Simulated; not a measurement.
Computed with DFT PBE, scalar-relativistic, plane waves, PAW. Settings: cutoff 420 eV, Γ-centred meshes spaced at most about 0.3 Å⁻¹ (2π included), Gaussian smearing. No spin polarisation.

Temperature and zero-point effects are left out.

Two forms of Tl2O were relaxed alike.

A.

Space group R-3m:H (No. 166). a = 3.625 Å, b = 3.625 Å, c = 39.813 Å, α = 90.00°, β = 90.00°, γ = 120.00°
```csv
atom,site,symmetry,x,y,z
Tl,6c,3m,0.0000,0.0000,0.7120
Tl,6c,3m,0.3333,0.6667,0.7878
O,6c,3m,0.6667,0.3333,0.7500
```

B.

Space group P-1 (No. 2). a = 3.420 Å, b = 8.086 Å, c = 8.149 Å, α = 90.18°, β = 90.14°, γ = 90.24°
```json
{"atom": "Tl", "site": "2i", "symmetry": "1", "x": "0.9989", "y": "0.3015", "z": "0.4301"}
{"atom": "Tl", "site": "2i", "symmetry": "1", "x": "0.4993", "y": "0.9269", "z": "0.1957"}
{"atom": "O", "site": "1a", "symmetry": "-1", "x": "0.0000", "y": "0.0000", "z": "0.0000"}
{"atom": "O", "site": "1h", "symmetry": "-1", "x": "0.5000", "y": "0.5000", "z": "0.5000"}
```

Question: Which is lower in energy, and by how much?

Answer: A is lower, by 104 meV/atom. A has space group R-3m (No. 166), 25.2 Å³/atom and a gap of 0.61 eV on its mesh; B has space group P-1 (No. 2), 37.6 Å³/atom and a gap of 0.95 eV. Counting O atoms around Tl (those within 1.25 times the shortest such distance or 1.15 times the sum of covalent radii; the shortest distance is added where it is long for a bond), A has Tl 3 from 2.6 Å and B has Tl 2. Origin: A, reached from a cell as deposited in COD, among other starts; B, invented, then shaken at random and relaxed again.

Weakly bound directions are ill-defined at this level, which has no dispersion term (R-3m, P-1), and this can change margins and order among such cells. Spin–orbit coupling, which can matter for Tl, is left out. Kohn–Sham gaps at this level usually fall short of measured ones. The missing spin–orbit coupling can work the other way here. Cells relaxed within their symmetry can be saddle points.
